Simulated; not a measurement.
A plane-wave DFT run (scalar-relativistic PAW potentials unless the input names others): input and command.

```yaml
crystal:
  lattice:
    - [-0.1302923188, 2.6616859402, 2.6616859402]
    - [2.6616859402, -0.1302923188, 2.6616859402]
    - [2.6616859402, 2.6616859402, -0.1302923188]
  atoms:
    - { symbol: Ga, position: [0.0, 0.0, 0.0] }
    - { symbol: P, position: [0.75, 0.75, 0.75] }
kpoints:
  mp_grid: { grid: [10, 10, 10] }
hamiltonian:
  xc: pbe
  pseudopotentials: { kind: nc }
scf:
  occupations: { method: gaussian, width: 0.05 }
output:
  forces: true
  eigenvalues: true
  stress: true
```

```bash
dft run input.yaml --threads 1 --pin off --max-ram 2560MiB --backend cpu --events-out ev --progress --plain --runs-dir out
```

Abridged log:
```
Basis set: ecut = 1088.45545 eV, 3281 PW (Γ), exchange–correlation on 90×90×90 points (8 copies of the dense FFT grid, shifted against one another)
Bands: 13, of which v1, the nominal top of the filled ones, is band 9 counted from 1 (8 counted from 0)
Symmetry: 6 space group operations
k-points: 116 of 1000 (time reversal used)
SCF iter   1: F=—  HF=-2270.280003 eV  |F-HF|=—  |Δ(HF+E_count)|=         —  Δρ=3.87e-2  dr2=6.78e-1  ethr=3.10e-3  ⟨swp⟩=6.4  Hψ=10470  notcnv=0
SCF iter   2: F=—  HF=-2270.132957 eV  |F-HF|=—  |Δ(HF+E_count)|=   1.47e-1  Δρ=1.73e-2  dr2=8.34e-2  ethr=3.10e-3  ⟨swp⟩=3.1  Hψ=3398  notcnv=0
SCF iter   3: F=—  HF=-2270.127344 eV  |F-HF|=—  |Δ(HF+E_count)|=   5.61e-3  Δρ=5.54e-3  dr2=9.58e-3  ethr=4.64e-4  ⟨swp⟩=2.6  Hψ=2290  notcnv=0
SCF iter   4: F=—  HF=-2270.127030 eV  |F-HF|=—  |Δ(HF+E_count)|=   3.14e-4  Δρ=7.46e-4  dr2=9.49e-5  ethr=5.32e-5  ⟨swp⟩=2.3  Hψ=1961  notcnv=0
SCF iter   5: F=—  HF=-2270.127180 eV  |F-HF|=—  |Δ(HF+E_count)|=   1.50e-4  Δρ=2.31e-4  dr2=8.41e-6  ethr=5.27e-7  ⟨swp⟩=2.2  Hψ=2515  notcnv=0
SCF iter   6: F=—  HF=-2270.127184 eV  |F-HF|=—  |Δ(HF+E_count)|=   4.83e-6  Δρ=6.78e-5  dr2=9.89e-7  ethr=4.67e-8  ⟨swp⟩=2.0  Hψ=2551  notcnv=0
SCF iter   7: F=-2270.127184 eV  HF=-2270.127184 eV  |F-HF|=3.40e-8  |Δ(HF+E_count)|=   7.70e-8  Δρ=1.33e-5  dr2=3.53e-8  ethr=5.56e-10  ⟨swp⟩=5.5  Hψ=9144  notcnv=0
SCF 1 converged in 7 iterations: F = -2270.127184 eV  dr2 = 3.53e-8
SCF converged after 7 iterations
Free energy (F): -2270.127184 eV
Harris-Foulkes:  -2270.127184 eV  (|F-HF|=3.40e-8)
Internal energy: -2270.127184 eV  (E = F + TS)
E sigma→0 (E₀):  -2270.127184 eV
Fermi energy:    8.197355 eV
--- Forces (eV/Å), atoms counted from 1 ---
  atom   1  Ga     0.50151237     0.50151237     0.50151237
  atom   2  P     -0.50150349    -0.50150349    -0.50150349
--- Stress (GPa, compression-positive) ---
        3.338818       4.855241       4.855241
        4.855241       3.338818       4.855241
        4.855241       4.855241       3.338818
  P = ⅓ Tr σ = 3.3388 GPa (33.388 kbar)
```

Apart from outputs and empty bands, the input differs from a reference run on usual settings in hamiltonian.pseudopotentials: not typed → {"kind": "nc"}; basis.ecutwfc: 420 → not typed. The reference, at the same geometry (not necessarily relaxed), gave pressure 3.26 GPa, largest force 0.865 eV/Å, gap on the mesh 1.02 eV. This run converged in 7 SCF iterations (reference: 6) with a total energy on another zero, pressure 3.34 GPa, largest force 0.869 eV/Å, gap on the mesh 1.02 eV.

It took 17 s on 1 thread of Intel(R) Xeon(R) Processor @ 2.70GHz (shared host), peak memory 0.49 GiB.